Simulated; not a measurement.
BF3 on a (001) slab of Ru (P6_3/mmc (No. 194)), 4 planes, outer planes Ru (top) and Ru (bottom), 1 a cell of 25.2 Å², relaxed and still whole (its atoms last):

```
CELL_PARAMETERS angstrom
5.39519 0.00000 0.00000
-2.69759 4.67237 0.00000
0.00000 0.00000 26.37873
ATOMIC_POSITIONS crystal
Ru 0.33333 0.16667 0.30327
Ru 0.33333 0.66667 0.30327
Ru 0.83333 0.16667 0.30327
Ru 0.83333 0.66667 0.30327
Ru 0.16667 0.33333 0.38413
Ru 0.16667 0.83333 0.38413
Ru 0.66667 0.33333 0.38413
Ru 0.66667 0.83333 0.38413
Ru 0.33351 0.16668 0.46543
Ru 0.33333 0.66662 0.46572
Ru 0.83345 0.16694 0.46543
Ru 0.83312 0.66647 0.46544
Ru 0.16713 0.33372 0.54385
Ru 0.16649 0.83286 0.54383
Ru 0.66674 0.33337 0.54383
Ru 0.66646 0.83348 0.54383
B 0.33477 0.66798 0.66542
F 0.24597 0.38996 0.66689
F 0.14578 0.75690 0.66670
F 0.61278 0.85721 0.66679
```

Level of theory: DFT PBE+D3(BJ), scalar-relativistic, plane waves, PAW. Settings: cutoff 420 eV, Γ-centred mesh 4×4×1 on the computed 20-atom cell, Gaussian smearing of 0.10 eV; no spin polarisation. The cell repeats along c with a dipole correction in the vacuum.

It binds with 0.28 eV a molecule against the clean slab and the free molecule (no zero-point or thermal terms); its shortest contact is F–Ru 3.26 Å. Take first-order desorption with no barrier to adsorption, no reaction on the face and an assumed prefactor of 10^13 s⁻¹.

(1) How long does a molecule stay at 400 K?

(2) Where does its peak lie in a desorption experiment heated at 2 K/s?

(3) Is this physisorption or chemisorption?

Spin polarisation was left out, and a magnetic state may lie lower.

Results:

(1) τ = ν⁻¹·exp(E/k_BT) with k_BT = 0.0345 eV: E/k_BT = 8.1, so τ ≈ 3×10^-10 s. At about one hit a site a second (10⁻⁶ mbar) the coverage is near τ × 1 s⁻¹, so a layer needs more than atmospheric pressure.

(2) The peak obeys E/(k_B·T_p²) = (ν/β)·exp(−E/k_BT_p). Solving gives T_p ≈ 107 K (E/k_BT_p = 30.5). An error of 0.1 eV in E moves it by about 38 K, and larger molecules have larger prefactors, which lowers it.

(3) The tightest contact, B–Ru 3.56 Å, is 1.55 times the sum of covalent radii, and deformation and lateral interaction add up to -0.01 eV; about 0.02 e cross the plane between them. This is physisorption.

Wall-clock times, where recorded: PBE+D3(BJ) cell relaxation (2 atoms), 14 s on 4 threads; PBE+D3(BJ) single point (3 runs, 4 to 20 atoms), 3.5 to 36 s each on 4 threads; PBE+D3(BJ) relaxation (4 runs, 4 to 20 atoms), 15 s to 30 min each on 4 to 8 threads. They ran on various Arm Neoverse and Intel Xeon processors. Launch command of the longest: `dft run input.yaml --threads 4 --pin off --max-ram 10240MiB --backend cpu --events-out ev --progress --plain --runs-dir out`. The times give a sense of scale, and aren't a controlled comparison. The hosts were shared with other jobs. The program was a development build.
